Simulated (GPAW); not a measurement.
Crystal: LiO.

```
O Li
1.0
     2.67161    0.00000    0.00000
     0.00000    2.67161    0.00000
     0.00000    0.00000    2.13188
O Li
1 1
Cartesian
  1.3358 1.3358 1.0659
  0.0000 0.0000 0.0000
```

The cell comes from a database or a generator and needn't be the stable form of this composition.

Base run:

```yaml
Program: GPAW 26.7.0
Functional: BLYP
Potentials_or_basis: PAW data sets generated in the run's folder for this functional
Cutoff: 800 eV
Basis: pw
k_mesh: 10 × 10 × 12
Occupations: fermi-dirac, width 0.05 eV
Spin: no spin polarisation
```

Its results: pressure 0.7 GPa.

After a change of settings the same cell gave: pressure -5.4 GPa. Which change was it?
A. functional from BLYP to PBE; potentials or basis from PAW data sets generated in the run's folder for this functional to GPAW PAW data sets (gpaw-data 1.2.1)
B. functional from BLYP to LDA; potentials or basis from PAW data sets generated in the run's folder for this functional to the program's PAW data sets (release 1.2.1) made for this functional
C. functional from BLYP to revPBE; potentials or basis from PAW data sets generated in the run's folder for this functional to the program's PAW data sets (release 1.2.1) made for this functional
D. functional from BLYP to PBEsol

D.

PBEsol binds more tightly than BLYP, so the same cell stands under less pressure.

Caveats: an odd number of electrons without spin polarisation forces a metal; a magnetic or distorted state may lie lower.

Wall-clock times with 2 atoms in the input: BLYP band structure, 14 s; LDA band structure, 14 s; revPBE band structure, 15 s; PBE band structure, 15 s; PBEsol band structure, 16 s. They ran on one thread of Intel Xeon 6975P-C (Granite Rapids). The times give a sense of scale, and aren't a controlled comparison. The hosts were shared, so the times are rough.
